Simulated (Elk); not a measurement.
KF (Carobbiite):

```
CELL_PARAMETERS angstrom
0.00000 2.67185 2.67185
2.67185 0.00000 2.67185
2.67185 2.67185 0.00000
ATOMIC_POSITIONS crystal
K 0.00000 0.00000 0.00000
F 0.50000 0.50000 0.50000
```

Base run:

```yaml
Program: Elk 11.2.3 (patched build)
Functional: PBEsol
Potentials_or_basis: APW+lo
rgkmax: 8
k_mesh: 9 × 9 × 9
Occupations: fermi-dirac, width 0.05 eV
Spin: no spin polarisation
```

Its results: band gap on the k mesh 6.05 eV, direct.

Problem. The run is repeated on the same cell with these changes: functional from PBEsol to TB-mBJ. What comes out?

Solution. Band gap on the k mesh 10.21 eV, direct.

Caveats: this is a model potential without an energy functional, so only levels have meaning (some runs).

Wall times with 2 atoms in the input: PBEsol band structure, 7.6 s; TB-mBJ band structure, 33 s. They ran on 4 threads of Arm Neoverse V1. Each time covers all that its run computed. The hosts were shared with other jobs, which can slow a run.
